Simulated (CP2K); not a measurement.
Runs of CP2K 2026.2 on GaAs. Symmetry: P6_3mc, No. 186, hexagonal system. The conventional cell has a = 3.994 Å, b = 3.994 Å, c = 6.586 Å, α = 90.00°, β = 90.00°, γ = 120.00°. As (site symmetry 3m) has 4 Ga at 2.45 to 2.46 Å as nearest neighbours. Around Ga (site symmetry 3m) lie 4 As at 2.45 to 2.46 Å. Measurements of this composition are mostly on another form, of space group No. 216.

```tsv
level	potentials or basis	smearing	EPS_DEFAULT	NGRIDS	points a segment of the path (NPOINTS)	bands added on the path	CUTOFF of the grids	gap on the mesh (eV)	pressure (GPa)
LDA	GTH_POTENTIALS As GTH-PADE-q5, Ga GTH-PADE-q13; TZVP-MOLOPT-PBE-GTH basis	fermi-dirac 0.1 eV	1.0E-9	5	6	2	450 Ry	0.24	-2.1
r2SCAN	POTENTIAL_UZH As GTH-SCAN-q5, Ga GTH-SCAN-q13; TZVP-MOLOPT-SCAN-GTH basis	fermi-dirac 0.05 eV	1.0E-9	5	6	2	675 Ry	0.78	(b)
TB-mBJ	POTENTIAL_UZH As GTH-PBE-q5, Ga GTH-PBE-q13; TZVP-MOLOPT-PBE-GTH basis	fermi-dirac 0.0259 eV	1.0E-10	4	10	6	675 Ry	(a)	-
PBEsol	POTENTIAL_UZH As GTH-PBE-q5, Ga GTH-PBE-q13; TZVP-MOLOPT-PBE-GTH basis	fermi-dirac 0.0259 eV	1.0E-9	5	10	4	450 Ry	0.32	1.3
```

Alike in all rows: task band structure; no spin polarisation; cell as given; k mesh 8 × 8 × 4.

**Question.** Fill in the values left out.

**Answer.** (a) 0.56; (b) -0.9.

Caveats: the basis of atomic orbitals isn't converged, which shifts pressures, moduli and gaps; the potentials were made for another functional, which shifts forces and pressure (some runs); this is a model potential without an energy functional, so only levels have meaning (some runs).

A k mesh can miss the band edges, and the runs leave out spin-orbit coupling on As, Ga.

Runs at the PBE level aren't shown here.

Wall-clock times with 4 atoms in the input: LDA band structure, 25 s; PBEsol band structure, 27 s; r2SCAN band structure, 66 s; TB-mBJ band structure, 94 s. They ran on 2 threads of AMD EPYC 9R45 (Zen 5). Launch command: `OMP_NUM_THREADS=2 cp2k.psmp -i gaas_bands.inp -o gaas_bands.out`. The times give a sense of scale, and aren't a controlled comparison. The hosts were shared, so the times are rough.
